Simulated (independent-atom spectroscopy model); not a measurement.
## InCuO₂: microprobe k-ratios

Material: InCuO₂, density 6.421 g/cm³ (from a cell in the Crystallography Open Database). k-ratios are calculated against notional pure-element standards by Monte Carlo with 8000 tracks; absorption is included, secondary fluorescence is not, and H to Be give no line. Absorption of lines under 1 keV comes from tables that are poor there, so their k-ratios are uncertain by tens of per cent; lines near an edge of the matrix are ill-defined too.

Beam 15 keV at normal incidence, take-off angle 40°.

```tsv
line	mass share (%)	k-ratio	k / mass fraction	escaping fraction	mean depth (nm)
In Lα	54.6	0.500	0.92	0.90	250
Cu Kα	30.2	0.304	1.01	0.98	170
O Kα	15.2	0.0425	0.28	0.15	300
```

Run: 0.66 s of CPU time on 1 thread of Intel(R) Xeon(R) Processor @ 2.60GHz (shared host), peak memory 0.87 GiB. The time includes the standards where they had not yet been cached.
